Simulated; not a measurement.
Level of theory: DFT PBE, scalar-relativistic, plane waves, PAW.

Levels along Γ–X–U | K–Γ–L–W–X, in eV from a zero inside the gap, sorted by energy at each point. Points in fractions of the primitive reciprocal vectors: Γ (0.000 0.000 0.000), X (0.500 0.000 0.500), U (0.625 0.250 0.625), K (0.375 0.375 0.750), L (0.500 0.500 0.500), W (0.500 0.250 0.750).
```csv
point,"k (1/Å, with 2π)",band 11,band 12,band 13,band 14,band 15,band 16
Γ,0.000,-0.89,-0.89,-0.89,1.51,6.55,6.55
-,0.163,-1.39,-1.00,-1.00,2.10,6.15,6.77
-,0.326,-2.29,-1.31,-1.31,3.13,5.39,6.32
-,0.489,-3.16,-1.69,-1.69,3.46,4.63,5.91
-,0.652,-3.90,-2.05,-2.05,2.60,4.00,7.01
-,0.815,-4.48,-2.34,-2.34,1.70,3.54,8.48
-,0.978,-4.84,-2.53,-2.53,1.09,3.26,9.87
X,1.141,-4.97,-2.59,-2.59,0.89,3.17,10.56
-,1.198,-4.96,-2.65,-2.58,0.94,3.22,10.50
-,1.256,-4.93,-2.81,-2.56,1.08,3.37,10.20
-,1.313,-4.88,-3.04,-2.53,1.27,3.61,9.70
-,1.371,-4.82,-3.31,-2.48,1.48,3.95,9.22
-,1.429,-4.73,-3.58,-2.41,1.70,4.38,8.76
-,1.486,-4.62,-3.85,-2.34,1.92,4.86,8.33
U,1.544,-4.50,-4.09,-2.25,2.13,5.36,7.93
K,1.544,-4.50,-4.09,-2.25,2.13,5.36,7.93
-,1.717,-4.60,-4.02,-1.94,2.83,6.38,6.93
-,1.889,-4.70,-3.42,-1.59,3.62,5.97,6.27
-,2.062,-4.36,-2.73,-1.27,4.36,5.31,6.02
-,2.235,-3.64,-2.03,-1.05,4.00,5.81,5.87
-,2.408,-2.64,-1.43,-0.93,3.11,5.90,6.67
-,2.581,-1.53,-1.02,-0.89,2.12,6.26,6.66
Γ,2.753,-0.89,-0.89,-0.89,1.51,6.55,6.55
-,2.895,-1.38,-0.92,-0.92,1.95,6.38,6.64
-,3.036,-2.33,-1.01,-1.01,2.65,6.19,6.75
-,3.177,-3.34,-1.12,-1.12,3.08,6.41,6.41
-,3.318,-4.25,-1.24,-1.24,3.13,5.92,5.92
-,3.459,-5.00,-1.34,-1.34,3.04,5.52,5.52
-,3.600,-5.49,-1.41,-1.41,2.95,5.28,5.28
L,3.741,-5.66,-1.43,-1.43,2.91,5.19,5.19
-,3.857,-5.62,-1.65,-1.48,3.15,4.91,5.32
-,3.972,-5.49,-2.15,-1.62,3.67,4.39,5.71
-,4.087,-5.28,-2.73,-1.87,3.95,4.23,6.39
-,4.202,-5.00,-3.27,-2.23,3.68,4.72,7.12
-,4.317,-4.66,-3.69,-2.65,3.56,5.20,7.17
-,4.433,-4.29,-3.96,-3.08,3.54,5.68,6.78
W,4.548,-4.06,-4.06,-3.34,3.55,6.00,6.64
-,4.629,-4.29,-3.80,-3.31,3.32,5.88,6.28
-,4.711,-4.49,-3.53,-3.23,2.81,5.17,6.92
-,4.792,-4.66,-3.26,-3.10,2.25,4.52,7.73
-,4.874,-4.80,-3.01,-2.93,1.72,3.97,8.61
-,4.955,-4.89,-2.79,-2.77,1.28,3.54,9.52
-,5.037,-4.95,-2.64,-2.64,0.99,3.27,10.41
X,5.118,-4.97,-2.59,-2.59,0.89,3.17,10.56
```

The cell has space group Fm-3m, 2 atoms and 26 electrons in the valence of the PAW potentials, and holds 2 elements, among them Se; it is relaxed at this level.

Cutoff 420 eV, k mesh 8×8×8. No spin polarisation.

Task: Which material gives these bands?

Result: MgSe, conventional cell a = 5.509 Å (cubic). Other compounds weren't ruled out.

Another cell of MgSe relaxed alike, in P6_3mc, lies 20 meV/atom lower, so this cell isn't the stable form at this level.

It was relaxed from a cell as deposited in COD.

Wall-clock times, where recorded: PBE cell relaxation (2 runs, 2 to 4 atoms), 3.2 to 11 s each; PBE single point (2 atoms), 9.8 s. They ran on one thread of AMD EPYC 9B14 (Zen 4). Launch command: `dft run input.yaml --threads 1 --pin off --max-ram 2560MiB --backend cpu --events-out ev --progress --plain --runs-dir out`. Each time covers all that its run computed. The hosts were shared, and the program was a development build.
